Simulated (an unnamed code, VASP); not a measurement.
HgS in VASP and in the unnamed code

```
Hg S
1.0
     0.00000    2.74467    2.74467
     2.74467    0.00000    2.74467
     2.74467    2.74467    0.00000
Hg S
1 1
Cartesian
  0.0000 0.0000 0.0000
  2.7447 2.7447 2.7447
```

Alike in both runs: task relaxation of cell and atoms; functional LDA; k mesh 14 × 14 × 14; occupations gaussian, width 0.1 eV; no spin polarisation.

```csv
,VASP,unnamed code
version,VASP 6.6.1,unnamed code
potentials or method,"VASP PAW LDA potentials, release 64 (Hg, S)","scalar-relativistic, plane waves, PAW"
plane-wave cutoff (eV),600,420
valence electrons in the cell,18,26
```

|  | VASP | unnamed code | unnamed code less VASP |
| --- | --- | --- | --- |
| gap on the k mesh at the Fermi level, each at its own relaxed structure (eV) | none | none | - |
| relaxed volume (Å³/atom) | 19.85 | 19.66 | -0.183 |
| relaxed cell length with the largest relative difference (Å) | 3.829 | 3.817 | -0.0118 |
| energy change over the relaxation (meV/atom) | -9 | -13 | -4.6 |

A gap of «none» marks a metal or a gap that the smearing closes. The two sets of potentials don't hold the same shells in valence.

Spin-orbit coupling is left out, which matters for the levels of Hg.

Time and hardware:

|  | VASP | unnamed code |
| --- | --- | --- |
| wall time | not given | 21 s |
| run on | 1 core | 1 thread |
| processor | Intel Xeon Platinum 8259CL (Skylake/Cascade Lake) | Arm Neoverse V1 |
| launch command | `mpirun -np 1 vasp_std > vasp.out` | `dft run input.yaml --threads 1 --pin off --max-ram 2560MiB --backend cpu --events-out ev --progress --plain --runs-dir out` |

Each run was timed once on a host shared with other jobs, which can slow it. The unnamed code's time covers its whole relaxation, of 5 steps. The unnamed code was a development build.
